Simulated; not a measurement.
**AlIr: how the free axis answers a strain**

AlIr, Pm-3m, a = 3.016 Å. The structure is a Materials Project entry; whether it is the stable form wasn't checked. The program: PBE, PAW, 420 eV, Γ-centred 14×14×14 mesh on 2 atoms, Gaussian smearing 0.10 eV; no spin polarisation. Series: uniaxial strain along c, with a, b and atoms relaxed; x is the strain in per cent. y is the change of a in per cent of 3.016 Å.

| x (%) | y (%) |
| --- | --- |
| -6.0 | ? |
| -4.0 | 1.27 |
| -2.0 | 0.63 |
| 0.0 | 0.00 |
| 2.0 | -0.81 |
| 4.0 | -1.51 |
| 6.0 | -2.18 |

Q: Fit y = c1 x + c2 x² to the other rows, say what c1 measures, and predict the missing y.

A: Least squares on the rows shown. y = −0.3422 x − 0.004955 x². So −c1 = 0.342 is Poisson's ratio for this pair of axes. With a term in x³ added, the coefficient of x becomes -0.3704, 8 % more, which shows how far this figure hangs on the form. At x = -6.0 the fit asked for gives 1.87 %. The run gave 1.94 %, so the fit is 0.07 % too low, within twice the rms miss on the fitted rows (0.06 %).

Spin–orbit coupling is left out, which can shift energies with elements as heavy as these.

Wall-clock times with 2 atoms in the input, where recorded: PBE single point, 2.6 s; PBE cell relaxation (6 runs), 26 to 33 s each. They ran on one thread (processor not recorded). Each time covers all that its run computed. The program was a development build.
